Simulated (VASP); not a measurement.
# HfNi under changes of volume

One of the cells (15.563 Å³/atom); the others are scaled copies at fixed shape and fractional positions:

```
Hf Ni
1.0
     1.59019   -4.88394    0.00000
     1.59019    4.88394    0.00000
     0.00000    0.00000    4.00781
Hf Ni
2 2
Cartesian
  1.5902 3.5263 1.0020
  1.5902 -3.5263 3.0059
  1.5902 0.8230 1.0020
  1.5902 -0.8230 3.0059
```

The cell comes from a database or a generator and needn't be the stable form of this composition.

```yaml
Program: VASP 6.6.1
Functional: PBE
Potentials_or_basis: VASP PAW PBE potentials, release 64 (Hf_pv, Ni)
Cutoff: 520 eV
k_mesh: 9 × 9 × 7
Occupations: fermi-dirac, width 0.05 eV
Spin: collinear spin, ferromagnetic start
Starting_moments: "[0.0, 0.0, 1.0, 1.0] μB"
```

| volume (Å³/atom) | energy over the lowest point (meV/atom) | pressure (GPa) | largest force (eV/Å) |
| --- | --- | --- | --- |
| 14.928 | 62.07 | 16.0 | 0.367 |
| 15.245 | ? | ? | ? |
| 15.563 | 16.05 | 7.6 | 0.230 |
| 16.198 | 0.00 | 0.8 | 0.116 |
| 16.516 | 1.45 | -2.2 | 0.066 |

What does the run at 15.245 Å³/atom give?

Energy over the lowest point 34.92 meV/atom; pressure 11.6 GPa; largest force 0.295 eV/Å.

Worked out: A Birch-Murnaghan fit of order 2 (a polynomial in V^(-2/3)) to the other rows has its minimum at 16.28 Å³/atom with B0 = V·E''(V) = 155 GPa at fixed shape and positions, which overstates the stiffness. It gives 34.98 meV/atom at 15.245 Å³/atom, against the run's 34.92, and -dE/dV = 11.5 GPa, against 11.6.

Energies are extrapolated to zero smearing.

Time and hardware: 5 timed runs behind this (PBE equation of state; inputs of 4 atoms) needed 7.7 to 9 min of wall time each (median 8.5 min), on one MPI rank of AMD EPYC 9R45 (Zen 5). Launch command: `mpirun -np 1 vasp_std > vasp.out`. The hosts were shared with other jobs.
